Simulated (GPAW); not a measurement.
Runs of GPAW 26.7.0 on GaAs. Symmetry: P6_3mc, No. 186, hexagonal system. Conventional cell: a = 3.994 Å, b = 3.994 Å, c = 6.586 Å, α = 90.00°, β = 90.00°, γ = 120.00°. As (site symmetry 3m) has 4 Ga at 2.45 to 2.46 Å as nearest neighbours. Ga (site symmetry 3m) is surrounded by 4 As at 2.45 to 2.46 Å. Measurements of this composition are mostly on another form, of space group No. 216.

```csv
task,level,potentials or basis,spin,cell,band path,band points,spin axis theta (degrees),spin axis phi (degrees),soc after scf,gap on the mesh (eV),pressure (GPa),relaxed volume (Å³/atom),largest force (eV/Å)
band structure,PBEsol,"PAW data sets generated in the run's folder for this functional, pw","SOC, no magnetisation",as given,"GMKGALHA,LM,KH",60,90,0,second variation,0.34,0.8,-,0.02
relaxation of cell and atoms,MS2,"GPAW PAW data sets (gpaw-data 1.2.1), pw",off,relaxed,-,-,-,-,-,(b),0.0,22.98,0.02
relaxation of cell and atoms,revPBE+D3(BJ),"the program's PAW data sets (release 1.2.1) made for this functional, pw",off,relaxed,-,-,-,-,-,0.61,0.3,(a),0.01
relaxation of cell and atoms,r2SCAN+D3(BJ),"GPAW PAW data sets (gpaw-data 1.2.1), pw",off,relaxed,-,-,-,-,-,(c),0.0,22.58,0.02
```

Alike in all rows: k mesh 6 × 6 × 3; cutoff (eV) 600; smearing fermi-dirac 0.05 eV.

Q: Estimate the missing entries.

A: (a) 22.77; (b) 0.85; (c) 1.08.

Caveats: the real-space grid changes only in steps as the cell moves (some runs); the PAW data sets were made with another functional, which shifts forces and pressure a little (some runs); an odd mesh through Γ misses points on the zone boundary, where band edges often lie (some runs); spin-orbit coupling was added after a scalar SCF, so levels and gaps hold it while energy, forces, pressure and moments don't (some runs); this program's spin-orbit splittings come out too wide for heavy elements (some runs).

A k mesh can miss the band edges, and rows without SOC leave out spin-orbit coupling on As, Ga.

Wall-clock times with 4 atoms in the input: revPBE+D3(BJ) cell relaxation, 14 s; PBEsol band structure, 23 s; r2SCAN+D3(BJ) cell relaxation, 3.4 min; MS2 cell relaxation, 6.6 min. They ran on one thread of AMD EPYC 9R45 (Zen 5) or Intel Xeon Platinum 8259CL (Skylake/Cascade Lake). This isn't a like-for-like benchmark. The hosts were shared with other jobs, which can slow a run.
